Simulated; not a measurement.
**SO₂ on several surfaces: where does it stick?**

Plane-wave DFT, PBE+D3(BJ), scalar-relativistic PAW potentials, cutoff 420 eV, no spin-orbit coupling; no spin polarisation. One SO₂ on the relaxed slab of each surface, relaxed from 2 to 3 starts; the lowest end is kept. E_ads counts from the clean slab and the free molecule, negative is bound, no zero-point or thermal terms.

| surface | area per molecule (Å²) | slab thickness (Å) |
| --- | --- | --- |
| ZnS (P6_3mc)(100), top plane ZnS | 47 | 4.4 |
| WC (P-6m2)(100), top plane W | 33 | 5.9 |
| NbN (Fm-3m)(100), top plane NbN | 38 | 4.4 |
| Pt (Fm-3m)(111), top plane Pt | 27 | 4.5 |
| ZnO (P6_3mc)(100), top plane ZnO | 34 | 6.6 |

**Question.** Order the surfaces by binding, and say what becomes of the molecule.

**Answer.**
| surface | E_ads (eV) | ends as | lowest atom over the slab (Å) |
| --- | --- | --- | --- |
| WC (P-6m2)(100), top plane W | -5.71 | O + SO | 1.38 |
| NbN (Fm-3m)(100), top plane NbN | -3.19 | one piece | 1.73 |
| Pt (Fm-3m)(111), top plane Pt | -1.55 | one piece | 1.99 |
| ZnO (P6_3mc)(100), top plane ZnO | -1.10 | one piece | 1.84 |
| ZnS (P6_3mc)(100), top plane ZnS | -0.78 | one piece | 1.55 |

**Question.** What does that mean for selective growth or etching at 400 K?

**Answer.** Where it stays in one piece the residence time is τ = 10⁻¹³ s × exp(−E_ads/k_BT): NbN (Fm-3m)(100), top plane NbN 10^27 s, Pt (Fm-3m)(111), top plane Pt 10^7 s, ZnO (P6_3mc)(100), top plane ZnO 10^1 s, ZnS (P6_3mc)(100), top plane ZnS 10^-3 s. Times of over a second mean that it doesn't desorb within a process step: it stays, reacts or is displaced. Where it came apart without a barrier in the relaxation, the energy is that of a reaction, and the way back is recombination. The spread of 4.93 eV between the strongest and the weakest surface is 143 k_BT, which favours WC (P-6m2)(100), top plane W. Selectivity in a process also hangs on barriers, coverage, defects and the groups that really cover the surface; few starts were tried, so lower ends can exist.

Spin-orbit coupling, left out, matters for the members with heavy elements. Spin was left out for WC (P-6m2)(100), top plane W, NbN (Fm-3m)(100), top plane NbN, Pt (Fm-3m)(111), top plane Pt, where a magnetic state may lie lower. Slabs are thin, meshes coarse (errors of a tenth or two of an eV), and their faces ideal or simply closed, not reconstructed as in a reactor.

Cost: about 570 core-minutes for the runs cited, on Intel Xeon Platinum 8488C (Sapphire Rapids), Arm Neoverse V2, Intel Xeon 6975P-C (Granite Rapids) and other processors (shared hosts).